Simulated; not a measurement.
EuP (Fm-3m); U = 5.1, J = 0.6 eV on Eu f.

```
Eu P
1.0
     0.00000    2.95807    2.95807
     2.95807    0.00000    2.95807
     2.95807    2.95807    0.00000
Eu P
1 1
Direct
  0.00000 0.00000 0.00000
  0.50000 0.50000 0.50000
```

The geometry is a structure from the Materials Project, held fixed and not relaxed.

Settings: PBE, 8×8×8 k mesh, Fermi–Dirac smearing of 0.05 eV. PAW means the program on its default frozen-core files. Site moments are integrated in spheres about the atoms. Start moments (μB): Eu1 7. DFT+U: U = 5.1 eV, J = 0.6 eV on Eu f.

Iteration by iteration:

```csv
iteration,Harris–Foulkes energy less the last (meV),density residual (eV),M (μB),∫|m| (μB)
1,2262.859,2.0e+00,7.3573,7.3573
2,8678.691,2.9e-01,6.8728,6.9643
3,5658.558,2.2e-01,6.7876,6.9769
4,3089.717,8.8e-01,6.3479,6.7477
5,1417.583,2.3e-02,6.6645,6.9665
6,639.285,1.6e-01,6.7179,7.0274
7,265.600,3.9e-04,6.5768,6.9523
8,127.755,1.1e-04,6.5716,6.9583
9,64.220,3.1e-04,6.5711,6.9651
10,-3.998,3.5e-02,6.4820,6.9383
11,0.118,1.3e-03,6.5318,6.9674
12,-0.014,6.9e-04,6.5273,6.9736
13,0.010,4.7e-06,6.5272,6.9830
14,0.000,3.2e-06,6.5245,6.9867
15,0.000,1.3e-07,6.5230,6.9872
16,0.000,2.0e-09,6.5223,6.9874
```

Site moments (μB): Eu1 6.64, P2 -0.21. Cell moment 6.52 μB.

Spin–orbit coupling is left out although heavy atoms are present. With open f shells a run can end in a state that isn't the lowest. The magnetic state is the one that this cell and start allow. It needn't be the compound's measured order, which may need a larger cell or be absent.

Run time: the run behind this (2 atoms in its input) needed 8.7 s of wall time on one thread of Arm Neoverse V1, with a peak memory of 0.4 GiB. The command was `dft run input.yaml --threads 1 --pin off --max-ram 3072MiB --backend cpu --events-out ev --progress --plain --runs-dir out`. The host was shared with other jobs. The program was a development build.
